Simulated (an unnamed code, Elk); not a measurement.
Mg$_{2}$Si: levels along high-symmetry lines

```yaml
crystal:
  lattice:
    - [0.00000, 3.19500, 3.19500]
    - [3.19500, 0.00000, 3.19500]
    - [3.19500, 3.19500, 0.00000]
  atoms:
    - { symbol: Mg, position: [0.25000, 0.25000, 0.25000] }
    - { symbol: Mg, position: [0.75000, 0.75000, 0.75000] }
    - { symbol: Si, position: [0.00000, 0.00000, 0.00000] }
```

Atom numbers follow the list: Mg1, Mg2, Si3.

The cell is COD entry 9009039, as deposited and not checked against the literature; nothing was relaxed. It differs from other determinations.

These are results of DFT, PBE, all-electron APW+lo, Dirac cores, scalar-relativistic bands in Elk 11.2.3 with local patches, not measurements.

Sampling and basis: a Γ-centred 9×9×9 k mesh, Fermi–Dirac smearing of 0.0544 eV, R·Kmax = 8 on the mean sphere radius, lmax = 10, no spin polarisation; local orbitals for empty d or f shells were added to the species files; the unnamed code's LAPW agrees with Elk's plain run of this crystal within 0.15 eV in the gap (where the two part, Elk's levels and gaps are left out).

Points in fractions of the reciprocal vectors of this cell: Γ (0, 0, 0), X (0.5, 0, 0.5), U (0.625, 0.25, 0.625), K (0.375, 0.375, 0.75), L (0.5, 0.5, 0.5), W (0.5, 0.25, 0.75). The path joins them by straight lines in the order Γ–X–U–K–Γ–L–W–X; legs that retrace an earlier one aren't tabulated. Energies are in eV from the top of the valence band.

(1) Metal or insulator at this level of theory?

(2) Tabulate bands 10 to 15, counted from the lowest band of the run, along the path.

(3) What is the character of the state at the top of the valence band on the path?

(4) What is the character of the state at the bottom of the conduction band on the path?

## Answers

(1) An insulator or semiconductor: gap 0.24 eV, indirect from Γ to X (0.5, 0, 0.5) (so small a gap may close at points that the mesh and path miss).

(2) 
```
k (1/Å)  point  band 10  band 11  band 12  band 13  band 14  band 15
   0.00      Γ     0.00     0.00     0.00     1.77     2.56     2.56
   0.09           -0.21    -0.09    -0.09     1.99     2.46     2.68
   0.19           -0.67    -0.32    -0.32     2.23     2.46     3.02
   0.28           -1.20    -0.60    -0.60     1.92     2.79     3.49
   0.37           -1.74    -0.89    -0.89     1.59     2.50     4.02
   0.47           -2.27    -1.17    -1.17     1.27     1.94     4.60
   0.56           -2.80    -1.40    -1.40     0.99     1.40     5.19
   0.66           -3.30    -1.60    -1.60     0.76     0.94     5.80
   0.75           -3.76    -1.75    -1.75     0.58     0.60     6.42
   0.84           -4.13    -1.85    -1.85     0.37     0.46     7.04
   0.94           -4.35    -1.90    -1.90     0.25     0.40     7.66
   0.98      X    -4.38    -1.91    -1.91     0.24     0.39     7.83
   1.03           -4.37    -1.97    -1.90     0.27     0.45     7.74
   1.11           -4.32    -2.32    -1.86     0.35     0.90     7.26
   1.20           -4.21    -2.78    -1.78     0.46     1.64     6.67
   1.29           -4.05    -3.21    -1.67     0.61     2.50     6.09
   1.33      U    -3.96    -3.38    -1.59     0.70     2.95     5.81
   1.38           -3.92    -3.42    -1.61     0.80     3.10     5.47
   1.47           -3.88    -3.40    -1.83     1.28     3.39     4.51
   1.56           -3.88    -3.29    -2.08     1.98     3.31     3.99
   1.66           -3.88    -3.25    -2.15     2.31     3.00     4.04
   1.75           -3.87    -3.35    -1.96     1.61     3.47     4.12
   1.84           -3.90    -3.43    -1.70     1.00     3.25     4.98
   1.93      K    -3.96    -3.38    -1.59     0.70     2.95     5.81
   2.03           -3.70    -3.66    -1.41     0.95     3.92     5.25
   2.12           -3.76    -3.39    -1.19     1.24     4.50     4.76
   2.22           -3.68    -3.03    -0.95     1.56     4.33     4.35
   2.31           -3.45    -2.62    -0.71     1.90     3.88     3.99
   2.41           -3.09    -2.17    -0.48     2.22     3.50     3.61
   2.50           -2.63    -1.69    -0.29     2.41     3.17     3.29
   2.60           -2.10    -1.21    -0.15     2.43     2.92     3.02
   2.69           -1.50    -0.76    -0.07     2.34     2.73     2.82
   2.79           -0.87    -0.36    -0.02     2.20     2.62     2.67
   2.88           -0.29    -0.10     0.00     1.96     2.57     2.58
   2.98      Γ     0.00     0.00     0.00     1.77     2.56     2.56
   3.07           -0.29    -0.03    -0.03     1.93     2.61     2.61
   3.16           -0.89    -0.11    -0.11     2.01     2.76     2.76
   3.24           -1.57    -0.22    -0.22     1.89     2.93     2.93
   3.33           -2.26    -0.34    -0.34     1.72     3.02     3.02
   3.42           -2.92    -0.45    -0.45     1.56     2.98     2.98
   3.51           -3.52    -0.54    -0.54     1.42     2.86     2.86
   3.60           -4.04    -0.61    -0.61     1.31     2.72     2.72
   3.69           -4.43    -0.66    -0.66     1.24     2.62     2.62
   3.78           -4.66    -0.69    -0.69     1.20     2.56     2.56
   3.83      L    -4.69    -0.69    -0.69     1.20     2.56     2.56
   3.87           -4.68    -0.76    -0.70     1.26     2.53     2.58
   3.97           -4.62    -1.20    -0.81     1.63     2.37     2.84
   4.06           -4.52    -1.77    -1.04     2.00     2.21     3.42
   4.15           -4.36    -2.33    -1.35     2.15     2.29     4.24
   4.24           -4.15    -2.82    -1.73     2.20     2.58     4.61
   4.34           -3.91    -3.21    -2.11     2.35     2.89     4.11
   4.43           -3.67    -3.46    -2.45     2.55     3.24     3.71
   4.52      W    -3.55    -3.55    -2.60     2.67     3.52     3.52
   4.61           -3.82    -3.24    -2.56     2.27     2.72     4.32
   4.70           -4.04    -2.89    -2.44     1.64     1.98     5.13
   4.79           -4.20    -2.52    -2.27     1.04     1.32     6.04
   4.88           -4.31    -2.18    -2.07     0.56     0.78     6.94
   4.97           -4.37    -1.94    -1.93     0.28     0.44     7.69
   5.01      X    -4.38    -1.91    -1.91     0.24     0.39     7.83
```

(3) Si p 37 %, Mg d 4 % inside the spheres, with 56 % between them (or in higher l).

(4) Mg p 6 %, Si s 6 %, Mg d 3 % inside the spheres, with 82 % between them (or in higher l).

Wall times with 3 atoms in the input: unnamed code, 16 s on one thread of Arm Neoverse V1. The times give a sense of scale. The hosts were shared, so the times are rough. The unnamed code was a development build.
